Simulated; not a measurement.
Computed with DFT PBE, scalar-relativistic, plane waves, PAW. Settings: cutoff 420 eV, Γ-centred meshes spaced at most about 0.3 Å⁻¹, and about 0.25 Å⁻¹ or finer for metals (2π included), Gaussian smearing. No spin polarisation.

Temperature and zero-point effects are left out.

Two relaxed structures of C3N4:

1.

```
CELL_PARAMETERS angstrom
0.00000 3.76928 3.76928
3.76928 0.00000 3.76928
3.76928 3.76928 0.00000
ATOMIC_POSITIONS crystal
C 0.50000 0.00000 0.50000
C 0.50000 0.00000 0.00000
C 0.00000 0.00000 0.50000
C 0.00000 0.50000 0.00000
C 0.00000 0.50000 0.50000
C 0.50000 0.50000 0.00000
N 0.85643 0.43072 0.85643
N 0.14357 0.14357 0.14357
N 0.85643 0.85643 0.85643
N 0.56928 0.14357 0.14357
N 0.85643 0.85643 0.43072
N 0.43072 0.85643 0.85643
N 0.14357 0.14357 0.56928
N 0.14357 0.56928 0.14357
```

2.

```
CELL_PARAMETERS angstrom
3.45774 0.00000 0.00000
0.00000 3.45774 0.00000
0.00000 0.00000 3.45774
ATOMIC_POSITIONS crystal
C 0.50000 0.50000 0.00000
C 0.00000 0.50000 0.50000
C 0.50000 0.00000 0.50000
N 0.50000 0.50000 0.50000
N 0.50000 0.00000 0.00000
N 0.00000 0.50000 0.00000
N 0.00000 0.00000 0.50000
```

Question: Which form is favoured at zero pressure, and by what margin per atom?

Answer: Cell 1 is lower, by 255 meV/atom. Cell 1 has space group Fm-3m (No. 225), 7.7 Å³/atom and no gap on its mesh; cell 2 has space group Pm-3m (No. 221), 5.9 Å³/atom and no gap. Counting N atoms around C (those within 1.25 times the shortest such distance or 1.15 times the sum of covalent radii), cell 1 has C 4 and cell 2 has C 6. The lower one is the more open, so pressure narrows the difference. Even the lower one lies +2.62 eV/atom against the reference forms of the elements (uncorrected), so neither is stable at this level. In cell 1, C has 4 N at 1.57 Å; around N lie 3 C at 1.57 Å. In cell 2, C has 6 N at 1.73 Å; N on a site of symmetry m-3m has 6 C at 1.73 Å; N on a site of symmetry 4/mmm is surrounded by 4 C at 1.73 Å. Both come from invented guesses. The lowest form computed isn't among them: it has space group R3m (No. 160), 11.0 Å³/atom, is reached from a Materials Project cell and lies 2.25 eV/atom below the best shown.

The zero gap of Fm-3m, Pm-3m may come from the functional, which often closes small gaps. Cells relaxed within their symmetry can be saddle points. Some structure types and database cells were kept out of the candidates from the start, so a known form may be missing.

The ordering follows carbon's bonding limits. In Fm-3m, the valence count looks right, with four neighbours around carbon and three around nitrogen, but the coordinates place the four nitrogens in a plane with carbon. Carbon's s and two in-plane p orbitals must then serve four σ bonds, while the remaining p orbital can take part only in π bonding. Pm-3m, a rock-salt arrangement with ordered carbon vacancies, is worse off: six neighbours share four valence orbitals, and the contacts lengthen from 1.57 to 1.73 Å. Both distances exceed a normal C–N single bond, so even the preferred cell is weakly bonded.

The 255 meV/atom therefore ranks two unfavourable carbon environments and says little about carbon nitride as usually discussed, with trigonal or tetrahedral carbon. The R3m form, 2.25 eV/atom lower and much more open, probably restores such directional bonding. Compression favours Pm-3m relative to Fm-3m, but a crossing between them wouldn't by itself make the denser cell a plausible high-pressure phase, since denser tetrahedral networks would also compete.
